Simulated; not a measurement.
A point defect in AlGaN$_{2}$

Theory: DFT PBE, scalar-relativistic, plane waves, PAW. Settings: 420 eV cutoff, 3×3×3 k-mesh, Gaussian smearing of 0.01 eV, collinear spin.

Host crystal, relaxed:

```
Al Ga N
1.0
     3.16827    0.00000    0.00000
     0.00000    3.16827    0.00000
     0.00000    0.00000    4.46314
Al Ga N
1 1 2
Direct
  0.50000 0.50000 0.50000
  0.00000 0.00000 0.00000
  0.50000 0.00000 0.73827
  0.00000 0.50000 0.26173
```

Supercell of 16 atoms, rows in host cell vectors: 1 1 -1; -1 1 1; 1 -1 1. Atoms relax at the host's cell, keeping the symmetry that the supercell leaves at the site. The cell is small, so energies carry finite-size errors of tenths of an eV. The host's Kohn–Sham gap is 2.65 eV. Atoms are taken from and returned to the elements' standard states. Charged cells are corrected for image charges with the computed static dielectric tensor (mean 9.6) and aligned with the host's potential at far atoms (alignment terms reach 0.16 eV; the program doubts the alignment in some charges, where it is up to 0.16 eV). No band-filling term is added, and the Fermi level counts from the host's valence band top.

The defect is a foreign atom on a Ga site at (0.000, 0.000, 0.000) of the host cell.

| charge | E_f at the valence band top (eV) | over the neutral state (eV) | moment (μB) | largest move (Å) | atoms near the site |
| --- | --- | --- | --- | --- | --- |
| +1 | -0.22 | -1.66 | 2.00 | 0.06 | 4 N at 1.91 Å |
| 0 | 1.44 | 0.00 | 3.00 | 0.02 | 4 N at 1.96 Å |
| -1 | 4.42 | 2.98 | 3.93 | 0.05 | 4 N at 2.01 Å |

Among the charges computed the stable one is +1 at the valence band top, changing to 0 at 1.66 eV. In charge -1 the extra carrier would gain by moving to a band edge of the host, so it isn't bound in the gap. In charge -1 the cell has partly filled bands: a level of the defect may be part filled, the carrier may sit in the host's bands, or levels may cross between the k points, so transitions that involve it are doubtful. Fractional moments come from partly filled bands of the small cell.

Which element is it? Judge by the nearest distance in charge 0 and covalent radii.
A. V
B. Ti
C. Ca
D. Hf
E. Cr

E. The nearest neighbour is N at 1.96 Å, and the summed covalent radii with N are 2.47 Å for Ca, 2.10 Å for Cr, 2.46 Å for Hf, 2.31 Å for Ti, 2.24 Å for V, so Cr fits best. Bonds can miss such sums by a tenth of an ångström or more.

Timing: 8 of the runs behind this needed 1.9 to 35 s of wall time each (median 21 s), on 1 to 4 threads of Arm Neoverse V1 (where recorded). Of these: PBE single point, 3.3 s on 4 threads; PBE relaxation (3 runs), 25 to 35 s each on 4 threads. Launch command of the longest: `dft run input.yaml --threads 4 --pin off --max-ram 10240MiB --backend cpu --events-out ev --progress --plain --runs-dir out`. The times give a sense of scale, and aren't a controlled comparison. Some machines were shared with other jobs. The program was a development build.
